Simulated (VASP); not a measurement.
# AgI (Fm-3m) in VASP: settings compared

Aim: see how the results for AgI move with the level of theory and the settings. Levels: optB86b-vdW, LAK, LDA, PBEsol. Tasks: equation of state, optical spectrum, band structure.

All numbers are computed with VASP 6.6.1; they aren't measurements. Logs are shortened: lines on timing, memory, paths and dates and some standing lists are left out, and cuts for length are marked.

**1. The structure**

The structure is cubic, space group Fm-3m (No. 225). The conventional cell has a = 6.169 Å, b = 6.169 Å, c = 6.169 Å, α = 90.00°, β = 90.00°, γ = 90.00°. Around I (site symmetry m-3m) lie 6 Ag at 3.08 Å. Around Ag (site symmetry m-3m) lie 6 I at 3.08 Å.

Measurements of this composition are mostly on another form, of space group No. 229.

**2. Equation of state, optB86b-vdW**

run.py reads:

```python
from ase.calculators.vasp import Vasp
from ase.eos import EquationOfState
from ase.io import Trajectory
from ase.io import read
from ase.units import GPa

atoms = read('POSCAR')
calc = Vasp(
    directory='calc',
    xc='optb86b-vdw',
    pp='PBE',
    setups='materialsproject',
    prec='Accurate',
    encut=520,
    ediff=1e-07,
    ismear=0,
    sigma=0.01,
    lreal=False,
    lasph=True,
    nelm=60,
    algo='Normal',
    isif=2,
    lwave=False,
    lcharg=False,
    kpts=[8, 8, 8],
    gamma=True,
)
atoms.calc = calc
cell = atoms.cell.copy()
volumes, energies = [], []
traj = Trajectory('eos.traj', 'w')
for x in [0.94, 0.96, 0.98, 1.0, 1.02, 1.04, 1.06]:
    atoms.set_cell(cell * x ** (1 / 3), scale_atoms=True)
    volumes.append(atoms.get_volume())
    energies.append(atoms.get_potential_energy())
    traj.write(atoms)
    print(f'{x:5.2f} {volumes[-1]:12.5f} {energies[-1]:14.6f}')

v0, e0, B = EquationOfState(volumes, energies, eos='sj').fit()
print(f'V0 = {v0:.4f} A^3, E0 = {e0:.6f} eV, B = {B / GPa:.2f} GPa')
```

POSCAR reads:

```
AgI
1.0
    0.0000000000      3.0845000000      3.0845000000
    3.0845000000      0.0000000000      3.0845000000
    3.0845000000      3.0845000000      0.0000000000
I Ag
1 1
Direct
    0.5000000000      0.5000000000      0.5000000000
    0.0000000000      0.0000000000      0.0000000000
```

Potentials or basis: VASP PAW PBE potentials, release 64 (I, Ag).

Command:

```bash
> python run.py
```

Log:

```text
<dir> UserWarning: vdW has been enabled, however no location for the vdw_kernel.bindat file has been specified. Set ASE_VASP_VDW environment variable to copy the vdW kernel.
  warnings.warn(
 0.94     55.17117       0.256056
 0.96     56.34502       0.255676
 0.98     57.51888       0.261368
 1.00     58.69273       0.272411
 1.02     59.86659       0.288095
 1.04     61.04044       0.307856
 1.06     62.21430       0.331124
V0 = 55.8218 A^3, E0 = 0.255042 eV, B = 41.87 GPa
```

OUTCAR:

```text
ENCUT = 520.000000
   EDIFF = 1.00e-07
   GGA = MK
   PREC = Accurate
   ISIF = 2
   ISMEAR = 0
   NELM = 60
   LASPH = .TRUE.
   LREAL = .FALSE.

 ion  position               nearest neighbor table
   1  0.500  0.500  0.500-   2 3.14   2 3.14   2 3.14   2 3.14   2 3.14   2 3.14
   2  0.000  0.000  0.000-   1 3.14   1 3.14   1 3.14   1 3.14   1 3.14   1 3.14

  LATTYP: Found a face centered cubic cell.
 ALAT       =     6.2899915015

  Lattice vectors:

 A1 = (   0.0000000000,   3.1449957508,   3.1449957508)
 A2 = (   3.1449957508,   0.0000000000,   3.1449957508)
 A3 = (   3.1449957508,   3.1449957508,   0.0000000000)

Analysis of symmetry for initial positions (statically):
=====================================================================
 Subroutine PRICEL returns:
 Original cell was already a primitive cell.

 Routine SETGRP: Setting up the symmetry group for a
 face centered cubic supercell.

 Subroutine GETGRP returns: Found 48 space group operations
 (whereof 48 operations were pure point group operations)
 out of a pool of 48 trial point group operations.

The static configuration has the point symmetry O_h .

Analysis of symmetry for dynamics (positions and initial velocities):
=====================================================================
 Subroutine PRICEL returns:
 Original cell was already a primitive cell.

 Routine SETGRP: Setting up the symmetry group for a
 face centered cubic supercell.

 Subroutine GETGRP returns: Found 48 space group operations
 (whereof 48 operations were pure point group operations)
 out of a pool of 48 trial point group operations.

The dynamic configuration has the point symmetry O_h .

 Subroutine INISYM returns: Found 48 space group operations
 (whereof 48 operations are pure point group operations),
 and found     1 'primitive' translations

----------------------------------------------------------------------------------------

                                     Primitive cell

  volume of cell :      62.2143

  direct lattice vectors                    reciprocal lattice vectors
     0.000000000  3.144995751  3.144995751    -0.158982727  0.158982727  0.158982727
     3.144995751  0.000000000  3.144995751     0.158982727 -0.158982727  0.158982727
     3.144995751  3.144995751  0.000000000     0.158982727  0.158982727 -0.158982727

  length of vectors
     4.447695644  4.447695644  4.447695644     0.275366160  0.275366160  0.275366160

  position of ions in fractional coordinates (direct lattice)
     0.500000000  0.500000000  0.500000000
     0.000000000  0.000000000  0.000000000

  ion indices of the primitive-cell ions
   primitive index   ion index
                 1           1
                 2           2

----------------------------------------------------------------------------------------

 KPOINTS: KPOINTS created by Atomic Simulation Env

Automatic generation of k-mesh.
 Grid dimensions read from file:
 generate k-points for:    8    8    8

 Generating k-lattice:

  Cartesian coordinates                     Fractional coordinates (reciprocal lattice)
    -0.019872841  0.019872841  0.019872841     0.125000000  0.000000000  0.000000000
     0.019872841 -0.019872841  0.019872841     0.000000000  0.125000000  0.000000000
     0.019872841  0.019872841 -0.019872841     0.000000000  0.000000000  0.125000000

  Length of vectors
     0.034420770  0.034420770  0.034420770

[... 42 lines left out ...]
   NGXF,Y,Z  is equivalent  to a cutoff of  26.91, 26.91, 26.91 a.u.
 SYSTEM =  unknown system
   PREC   = accura    normal or accurate (medium, high low for compatibility)
   ISTART =      0    job   : 0-new  1-cont  2-samecut
   ICHARG =      2    charge: 1-file 2-atom 10-const
   ISPIN  =      1    spin polarized calculation?
   LNONCOLLINEAR =      F non collinear calculations
   LSORBIT =      F    spin-orbit coupling
   LASPH  =      T    aspherical Exc in radial PAW
   ENCUT  =  520.0 eV  38.22 Ry    6.18 a.u.   8.27  8.27  8.27*2*pi/ulx,y,z
   NELM   =     60;   NELMIN=  2; NELMDL=  0     # of ELM steps
   EDIFF  = 0.1E-06   stopping-criterion for ELM
   LREAL  =      F    real-space projection
   EDIFFG = 0.1E-05   stopping-criterion for IOM
   NSW    =      0    number of steps for IOM
   IBRION =     -1    ionic relax: 0-MD 1-quasi-New 2-CG
   NFREE  =      0    steps in history (QN), initial steepest desc. (CG)
   ISIF   =      2    stress and relaxation
   ISYM   =      2    0-nonsym 1-usesym 2-fastsym
   POTIM  = 0.5000    time-step for ionic-motion
   TEBEG  =    0.0;   TEEND  =   0.0 temperature during run
   PSTRESS=    0.0 pullay stress
   NELECT =      18.0000    total number of electrons
   NUPDOWN=      -1.0000    fix difference up-down
   EMIN   =  10.00;   EMAX   =-10.00  energy-range for DOS
   EFERMI =   0.00;   METHOD = LEGACY
   ISMEAR =     0;   SIGMA  =   0.01  broadening in eV -4-tet -1-fermi 0-gaus
   EFERMI_NEDOS =   21; number of points for ismear=-14 and -15
   IALGO  =     38    algorithm
   IMIX   =      4    mixing-type and parameters
     AMIX     =   0.40;   BMIX     =  1.00
     AMIX_MAG =   1.60;   BMIX_MAG =  1.00
  volume/ion in A,a.u.               =      31.11       209.92
  Fermi-wavevector in a.u.,A,eV,Ry     =   1.082768  2.046136 15.951301  1.172388
  Thomas-Fermi vector in A             =   2.218818
   LORBIT       =      0    0 simple, 1 ext, 2 COOP (PROOUT), +10 PAW based schemes
   GGA     = MK    functional components
   LHFCALC =     F    Hartree Fock is set to
   AEXX    =    0.0000 exact exchange contribution
   IVDW_NL    =     1    kernel type
   BPARAM     = 6.3000
   IVDW    =     0    specifies the selected vdW correction
   LEPSILON=     F    determine dielectric tensor
   LRPA    =     F    only Hartree local field effects (RPA)
 non-spin polarized calculation
 Gauss-broadening in eV      SIGMA  =   0.01
  energy-cutoff  :      520.00
  volume of cell :       62.21
 maximum number of plane-waves:      1700
 NGX is ok and might be reduce to    36
   NGX = 17   NGY = 17   NGZ = 17

 number of electron      18.0000002 magnetization

 Free energy of the ion-electron system (eV)
  ---------------------------------------------------
  ext. energy  EPLUGINS =         0.00000000
  ---------------------------------------------------
  free energy    TOTEN  =         0.33112416 eV

  energy without entropy =        0.33112416  energy(sigma->0) =        0.33112416

 E-fermi :   3.8018     XC(G=0):  -9.2391

 val. band max:        3.7036431713   @ k =   0.5000   0.0000   0.0000
 cond. band min:       4.5217606895   @ k =   0.5000   0.5000   0.0000
 fundamental gap:      0.8181175182
 Fermi energy:         3.8018421435

 k-point     1 :       0.0000    0.0000    0.0000
  band No.  band energies     occupation
      1      -8.7409      2.00000
      2       0.8075      2.00000
      3       0.8075      2.00000
      4       0.8414      2.00000
      5       0.8414      2.00000
      6       0.8414      2.00000
      7       2.5941      2.00000
      8       2.5941      2.00000
      9       2.5941      2.00000
     10       4.5891      0.00000
     11      11.9133      0.00000
     12      11.9133      0.00000
     13      11.9133      0.00000
[... 354 lines left out ...]
  band No.  band energies     occupation
      1      -8.2440      2.00000
      2      -0.3392      2.00000
      3       0.1685      2.00000
      4       0.1936      2.00000
      5       0.9906      2.00000
      6       1.0188      2.00000
      7       1.3063      2.00000
      8       2.5079      2.00000
      9       3.0823      2.00000
     10       7.1904      0.00000
     11       8.4970      0.00000
     12      10.3506      0.00000
     13      10.9395      0.00000

 [... further k-points ...]

------------------------ aborting loop because EDIFF is reached ----------------------------------------

  FORCE on cell =-STRESS in cart. coord.  units (eV):
  Direction    XX          YY          ZZ          XY          YZ          ZX
  --------------------------------------------------------------------------------------
  -------------------------------------------------------------------------------------
  Total       -1.3276650     -1.3276650     -1.3276650     -0.0000000     -0.0000000      0.0000000
  in kB      -34.1907708    -34.1907708    -34.1907708     -0.0000000     -0.0000000      0.0000000
  external PRESSURE =     -34.1907708 kB  Pullay stress =       0.0000000 kB

 VOLUME and BASIS-vectors are now :
 -----------------------------------------------------------------------------
  energy-cutoff  :      520.00
  volume of cell :       62.21
      direct lattice vectors                 reciprocal lattice vectors
     0.000000000  3.144995751  3.144995751    -0.158982727  0.158982727  0.158982727
     3.144995751  0.000000000  3.144995751     0.158982727 -0.158982727  0.158982727
     3.144995751  3.144995751  0.000000000     0.158982727  0.158982727 -0.158982727

 POSITION                                       TOTAL-FORCE (eV/Angst)
 -----------------------------------------------------------------------------------
      3.14500      3.14500      3.14500         0.000000     -0.000000      0.000000
      0.00000      0.00000      0.00000        -0.000000      0.000000     -0.000000
 -----------------------------------------------------------------------------------
    total drift:                                0.000000      0.000000      0.000000

  FREE ENERGIE OF THE ION-ELECTRON SYSTEM (eV)
  ---------------------------------------------------
  free  energy   TOTEN  =         0.3311241568 eV

  energy  without entropy=        0.3311241568  energy(sigma->0) =        0.33112416

Total vdW correction in eV:      3.9258368
```

INCAR:

```text
AGGAC = 0.000000
ENCUT = 520.000000
PARAM1 = 0.123400
PARAM2 = 1.000000
SIGMA = 0.010000
EDIFF = 1.00e-07
ALGO = Normal
GGA = MK
PREC = Accurate
ISIF = 2
ISMEAR = 0
NELM = 60
LASPH = .TRUE.
LCHARG = .FALSE.
LUSE_VDW = .TRUE.
LWAVE = .FALSE.
LREAL = .FALSE.
```

Wall time 13 min (1 thread of Intel Xeon Platinum 8375C at 2.90GHz (Ice Lake), shared host); peak memory 0.47 GiB.

Results:

* Equilibrium volume: 27.91 Å³/atom
* Bulk modulus: 42 GPa
* Pressure derivative of the bulk modulus: 5.4

Energy against volume, from the lowest point:
| volume (Å³/atom) | energy (meV/atom) |
| --- | --- |
| 27.586 | 0.19 |
| 28.173 | 0.00 |
| 28.759 | 2.85 |
| 29.346 | 8.37 |
| 29.933 | 16.21 |
| 30.520 | 26.09 |
| 31.107 | 37.72 |

Caveat: the PAW data sets were made with another functional, which shifts forces and pressure a little.

**3. Optical spectrum, LAK, spin-orbit coupling, no magnetisation (volume scaled by 0.96)**

INCAR reads:

```
ALGO = Normal ; CSHIFT = 0.1
EDIFF = 1E-6 ; ENCUT = 520
GGA_COMPAT = F ; ISIF = 2
ISMEAR = -1 ; LASPH = T
LCHARG = F ; LMAXMIX = 4
LMIXTAU = T ; LNONCOLLINEAR = T
LOPTICS = T ; LORBIT = 11
LREAL = F ; LSORBIT = T
LWAVE = F ; MAGMOM = 0 0 0 0 0 0
METAGGA = LAK ; NBANDS = 82
NEDOS = 2000 ; NELM = 80
PREC = Accurate ; SIGMA = 0.1
```

KPOINTS reads:

```
k-points
0
Gamma
  6 6 6
```

POSCAR reads:

```
AgI
4.3032
    0.000000000000      0.707104586656      0.707104586656
    0.707104586656      0.000000000000      0.707104586656
    0.707104586656      0.707104586656      0.000000000000
I Ag
1 1
Direct
    0.5000000000      0.5000000000      0.5000000000
    0.0000000000      0.0000000000      0.0000000000
```

Potentials or basis: VASP PAW PBE potentials, release 64 (I, Ag).

Command:

```bash
> cat potpaw_PBE.64/I/POTCAR potpaw_PBE.64/Ag/POTCAR > POTCAR
> mpirun -np 1 vasp_ncl > vasp.out
```

OUTCAR:

```text
EDIFF = 1E-6
   ENCUT = 520
   ISIF = 2
   ISMEAR = -1
   LASPH = T
   LNONCOLLINEAR = T
   LORBIT = 11
   LREAL = F
   LSORBIT = T
   METAGGA = LAK
   NELM = 80
   PREC = Accurate

 ion  position               nearest neighbor table
   1  0.500  0.500  0.500-   2 3.04   2 3.04   2 3.04   2 3.04   2 3.04   2 3.04
   2  0.000  0.000  0.000-   1 3.04   1 3.04   1 3.04   1 3.04   1 3.04   1 3.04

  LATTYP: Found a face centered cubic cell.
 ALAT       =     6.0856249146

  Lattice vectors:

 A1 = (   0.0000000000,   3.0428124573,   3.0428124573)
[... 1206 lines left out ...]
    -0.0010614    -0.0010614    -0.0031798     0.0000000    -0.0010599
    -0.0042397    -0.0010599     0.0000000    -0.0010599     0.0000000
 l=   3
     0.0000000     0.0000000     0.0000000     0.0000000     0.0000000     0.0000000     0.0000000
     0.0000000     0.0000000     0.0000000     0.0000000     0.0000000     0.0000000     0.0000000
     0.0000000     0.0000000     0.0000000     0.0000000     0.0000000     0.0000000     0.0000000
     0.0000000     0.0000000     0.0000000     0.0000000     0.0000000     0.0000000     0.0000000
     0.0000000     0.0000000     0.0000000     0.0000000     0.0000000     0.0000000     0.0000000
     0.0000000     0.0000000     0.0000000     0.0000000     0.0000000     0.0000000     0.0000000
     0.0000000     0.0000000     0.0000000     0.0000000     0.0000000     0.0000000     0.0000000

 total charge

# of ion       s       p       d       tot
------------------------------------------
    1        1.470   2.795   0.026   4.291
    2        0.249   0.152   9.352   9.754
--------------------------------------------------
tot          1.719   2.947   9.378  14.045

 magnetization (x)

# of ion       s       p       d       tot
------------------------------------------
    1        0.000   0.000  -0.000   0.000
    2        0.000  -0.000  -0.000   0.000
--------------------------------------------------
tot          0.000   0.000  -0.000   0.000

 magnetization (y)

# of ion       s       p       d       tot
------------------------------------------
    1        0.000   0.000  -0.000   0.000
    2        0.000  -0.000   0.000   0.000
--------------------------------------------------
tot          0.000   0.000  -0.000   0.000

 magnetization (z)

# of ion       s       p       d       tot
------------------------------------------
    1        0.000   0.000   0.000   0.000
    2        0.000   0.000  -0.000   0.000
--------------------------------------------------
tot          0.000   0.000  -0.000   0.000
```

OSZICAR:

```text
N       E                     dE             d eps       ncg     rms          rms(c)
DAV:   1     0.182188313419E+03    0.18219E+03   -0.61245E+03  2624   0.383E+02
DAV:   2     0.596590304414E+02   -0.12253E+03   -0.99486E+02  3064   0.118E+02
DAV:   3     0.509751874001E+02   -0.86838E+01   -0.85134E+01  3182   0.342E+01
DAV:   4     0.509092147360E+02   -0.65973E-01   -0.65928E-01  3104   0.273E+00
DAV:   5     0.509084955557E+02   -0.71918E-03   -0.71913E-03  3336   0.287E-01    0.802E+00
DAV:   6     0.600631249641E+02    0.91546E+01   -0.75465E+00  3032   0.172E+01    0.976E+00
DAV:   7     0.598927142198E+02   -0.17041E+00   -0.46550E-01  2874   0.345E+00    0.570E+00
DAV:   8     0.600301828603E+02    0.13747E+00   -0.13037E-01  3072   0.274E+00    0.266E+00
DAV:   9     0.599946486516E+02   -0.35534E-01   -0.90987E-02  2770   0.166E+00    0.106E+00
DAV:  10     0.599937354096E+02   -0.91324E-03   -0.76911E-03  3000   0.381E-01    0.530E-01
DAV:  11     0.599957644233E+02    0.20290E-02   -0.19863E-02  2788   0.862E-01    0.282E-01
DAV:  12     0.599935796270E+02   -0.21848E-02   -0.16201E-03  2880   0.195E-01    0.135E-01
DAV:  13     0.599934697931E+02   -0.10983E-03   -0.11666E-03  2882   0.211E-01    0.566E-02
DAV:  14     0.599934049477E+02   -0.64845E-04   -0.21692E-04  2936   0.781E-02    0.351E-02
DAV:  15     0.599934045077E+02   -0.44000E-06   -0.10705E-05  3118   0.183E-02    0.219E-02
DAV:  16     0.599934037750E+02   -0.73267E-06   -0.10802E-06  3328   0.363E-03
   1 F= 0.59993404E+02 E0= 0.59993510E+02  d E =-.211981E-03  mag=     0.0000    -0.0000    -0.0000
 imaginary and real dielectric function
```

Wall time 19 min (1 thread of Intel Xeon Platinum 8375C at 2.90GHz (Ice Lake), shared host); peak memory 0.43 GiB.

What came out:

| Quantity | Value |
| --- | --- |
| Free energy | 59.9934 eV |
| Pressure | 5.0 GPa |
| Valence electrons inside the program's atomic spheres | I 4.29; Ag 9.75 |

Dielectric function (mean over the directions given):
| energy (eV) | real part | imaginary part |
| --- | --- | --- |
| 0.27 | 6.27 | 0.01 |
| 0.73 | 6.36 | 0.03 |
| 1.28 | 6.59 | 0.06 |
| 1.73 | 6.92 | 0.09 |
| 2.28 | 7.60 | 0.17 |
| 2.74 | 8.64 | 0.40 |
| 3.28 | 10.36 | 1.32 |
| 3.74 | 13.80 | 4.85 |
| 4.29 | 8.81 | 12.08 |
| 4.74 | 2.44 | 13.43 |
| 5.29 | -0.92 | 6.03 |
| 5.75 | 0.87 | 4.56 |
| 6.29 | 2.59 | 4.61 |
| 6.84 | 0.45 | 5.39 |
| 7.30 | -0.08 | 5.20 |
| 7.84 | 0.68 | 4.21 |
| 8.30 | 0.45 | 3.71 |
| 8.85 | 0.14 | 4.15 |
| 9.30 | -0.48 | 4.14 |
| 9.85 | -0.85 | 3.02 |
| 10.31 | -0.46 | 2.78 |
| 10.85 | -0.68 | 3.07 |
| 11.31 | -1.39 | 2.18 |
| 11.86 | -0.83 | 1.61 |
| 12.31 | -0.55 | 1.41 |
| 12.86 | -0.48 | 1.32 |
| 13.41 | -0.57 | 1.08 |
| 13.86 | -0.26 | 0.75 |
| 14.41 | 0.16 | 0.81 |
| 14.87 | 0.11 | 1.05 |
| 15.41 | -0.03 | 0.89 |
| 15.87 | 0.14 | 0.73 |
| 16.42 | 0.17 | 0.86 |
| 16.87 | 0.25 | 0.82 |
| 17.42 | 0.16 | 0.85 |
| 17.88 | 0.10 | 0.74 |
| 18.42 | 0.20 | 0.67 |
| 18.88 | 0.13 | 0.55 |
| 19.43 | 0.34 | 0.52 |
| 19.97 | 0.24 | 0.59 |

Caveat: spectra need much finer meshes, so this one isn't converged; independent-particle spectra lack excitons; the PAW data sets were made with another functional, which shifts forces and pressure a little.

(Part 1 of 2 ends here.)
